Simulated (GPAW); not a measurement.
Input of a GPAW 26.7.0 run:

The input run.py:

```python
from ase import Atoms
from ase.filters import FrechetCellFilter
from ase.io import write
from ase.optimize import BFGS
from ase.units import GPa
from gpaw import GPAW, PW, setup_paths

setup_paths.insert(0, '.')

atoms = Atoms(['Ge', 'Ge', 'Al', 'Al', 'Mg'],
              cell=[[4.0935563023, 0.0, 0.0],
                    [-2.0467781512, 3.5451237496, 0.0],
                    [0.0, 0.0, 6.7541186]],
              scaled_positions=[[0.3333333333, 0.6666666667, 0.24304922],
                                [0.6666666667, 0.3333333333, 0.75695078],
                                [0.3333333333, 0.6666666667, 0.63241224],
                                [0.6666666667, 0.3333333333, 0.36758776],
                                [0.0, 0.0, 0.0]],
              pbc=True)

calc = GPAW(mode=PW(800),
            xc='PBEsol',
            kpts={'size': (5, 5, 3), 'gamma': True},
            occupations={'name': 'fermi-dirac', 'width': 0.05},
            nbands=24,
            convergence={'density': 1e-05, 'forces': 0.0001},
            maxiter=150,
            txt='gpaw.txt')
atoms.calc = calc
opt = BFGS(FrechetCellFilter(atoms, scalar_pressure=5 * GPa), trajectory='relax.traj', logfile='-')
done = opt.run(fmax=0.02, steps=60)
calc.write('gs.gpw')
write('result.traj', atoms)
print('Converged:', done)
print('Cell:', atoms.cell.cellpar().round(4))
print('Volume:', round(atoms.get_volume(), 4))
print(atoms.get_scaled_positions().round(5))
```

Potentials or basis: PAW data sets generated in the run's folder for this functional, pw.

Run with:

```console
$ gpaw-setup -f PBEsol Al Ge Mg
$ OMP_NUM_THREADS=1 python run.py
```

Q: What does it give for the band gap on the k mesh?

A: None (metal or under the smearing width).

Q: Predict the relaxed volume.

A: 18.31 Å³/atom.

Q: Predict the space group after relaxing (to 0.05 Å).

A: P-3m1 (No. 164).

Q: What does it give for the relaxed cell?

A: a = 4.044 Å, b = 4.044 Å, c = 6.465 Å, α = 90.00°, β = 90.00°, γ = 120.00°.

The path:
```csv
step,energy change (eV),largest force (eV/Å),pressure (GPa),volume (Å³)
1,0.0000,0.2563,0.88,98.02
2,0.0007,0.2454,1.13,97.59
3,0.1081,0.0581,5.67,91.32
4,0.0905,0.0469,5.21,91.84
5,0.0809,0.0505,4.95,92.08
6,0.0671,0.0438,4.53,92.36
7,0.0709,0.0963,4.57,92.14
8,0.0817,0.1122,4.83,91.75
9,0.0881,0.1024,5.01,91.52
10,0.0938,0.0753,5.17,91.31
11,0.0958,0.0408,5.23,91.22
12,0.0920,0.0406,5.12,91.32
13,0.0868,0.0313,4.97,91.48
14,0.0848,0.0232,4.92,91.54
15,0.0840,0.0139,4.91,91.56
```

Caveat: the real-space grid changes only in steps as the cell moves.

Cost: the PBEsol cell relaxation behind this (5 atoms in its input) took 9.6 min (wall time) on one thread of Arm Neoverse N1. The host was shared, so the time is rough.
